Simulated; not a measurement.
LiHF₂ (R-3m): G0W0 against its settings

LiHF₂ (R-3m) from a database structure, relaxed with r2SCAN+rVV10; one-shot G0W0 without spin-orbit coupling. Calculated for a static, non-magnetic cell.

```yaml
crystal:
  lattice:
    - [1.46770, 0.84738, 4.36446]
    - [-1.46770, 0.84738, 4.36446]
    - [0.00000, -1.69476, 4.36446]
  atoms:
    - { symbol: Li, position: [0.00000, 0.00000, 0.00000] }
    - { symbol: H, position: [0.50000, 0.50000, 0.50000] }
    - { symbol: F, position: [0.41340, 0.41340, 0.41340] }
    - { symbol: F, position: [0.58660, 0.58660, 0.58660] }
```

Gaps are read over the mesh points alone. G0W0 values are finite-basis, finite-mesh values.
```tsv
start	potentials	frequency model	mesh	empty bands	screening cutoff (eV)	Kohn-Sham gap (eV)	G0W0 gap (eV)	rough cost
r2SCAN	PAW	contour deformation	6×6×6	52	80	9.24	13.03	2.2 core-minutes
r2SCAN	PAW	contour deformation	6×6×6	122	140	9.24	13.16	6 core-minutes
r2SCAN	PAW	contour deformation	6×6×6	225	210	9.24	13.33	20 core-minutes
HSE06	PAW	contour deformation	6×6×6	122	140	10.76	13.65	7 core-minutes
LDA	PAW	contour deformation	6×6×6	122	140	8.09	12.68	5 core-minutes
PBE	PAW	contour deformation	6×6×6	122	140	8.46	12.76	5 core-minutes
r2SCAN	PAW	Godby-Needs pole	6×6×6	122	140	9.24	13.14	8 core-minutes
r2SCAN	PAW	contour deformation	8×8×8	52	80	9.24	13.03	12 core-minutes
r2SCAN	norm-conserving	contour deformation	6×6×6	122	140	9.25	13.19	14 core-minutes
```

G0W0 moves the gap on the mesh from 9.24 eV (r2SCAN) to 13.33 eV (T to Γ). Renormalisation factors Z lie between 0.83 and 0.91.

Raising bands and cutoff together moves the gap by +0.13 eV (80 to 140 eV), then +0.17 eV (140 to 210 eV); the last step is still large, so the basis limit isn't reached. Starting from HSE06 (10.76 eV against r2SCAN's 9.24 eV) gives 13.65 eV, +0.49 eV from G0W0@r2SCAN at the same screening cutoff. Starting from LDA (8.09 eV against r2SCAN's 9.24 eV) gives 12.68 eV, -0.48 eV from G0W0@r2SCAN at the same screening cutoff. Starting from PBE (8.46 eV against r2SCAN's 9.24 eV) gives 12.76 eV, -0.40 eV from G0W0@r2SCAN at the same screening cutoff. The Godby-Needs plasmon pole differs from contour deformation by -0.02 eV. An 8×8×8 mesh in place of 6×6×6 changes the opening over r2SCAN by -0.01 eV (the gap on the mesh by 0.00 eV). Norm-conserving potentials (wave cutoff 1250 eV against 500 eV) shift the quasiparticle gap by +0.03 eV and the r2SCAN gap by +0.01 eV. r2SCAN runs take a wave cutoff of 500 eV.

Hardware used for the timed runs behind this: 2 threads of Arm Neoverse V2. The hosts were shared with other jobs. The program was a development build.
